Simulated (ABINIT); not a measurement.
Crystal: ZnAg.

```xyz
2
Lattice="3.1560 0.0000 0.0000 0.0000 3.1560 0.0000 0.0000 0.0000 3.1560" Properties=species:S:1:pos:R:3 pbc="T T T"
Ag    0.0000    0.0000    0.0000
Zn    1.5780    1.5780    1.5780
```

Base run:

```yaml
Program: ABINIT 10.8.3 (patched build)
Functional: LDA
Potentials_or_basis: PseudoDojo NC SR LDA v0.4.1 standard
Cutoff: 1088 eV
k_mesh: 6 × 6 × 6
Occupations: fermi-dirac, width 0.05 eV
Spin: no spin polarisation
```

Its results: pressure -8.0 GPa.

The run is repeated on the same cell with these changes: k mesh from 6 × 6 × 6 to 12 × 12 × 12, shifted; occupations from fermi-dirac, width 0.05 eV to cold (ABINIT), width 0.2 eV. What comes out?

Pressure -8.6 GPa.

Not every run made on this cell is shown here.

Run times: of two timed runs behind this (inputs of 2 atoms), the shorter needed 35 s of wall time and the longer 5.9 min, on one thread of Arm Neoverse V1. Among them: LDA single point, 35 s. The hosts were shared with other jobs.
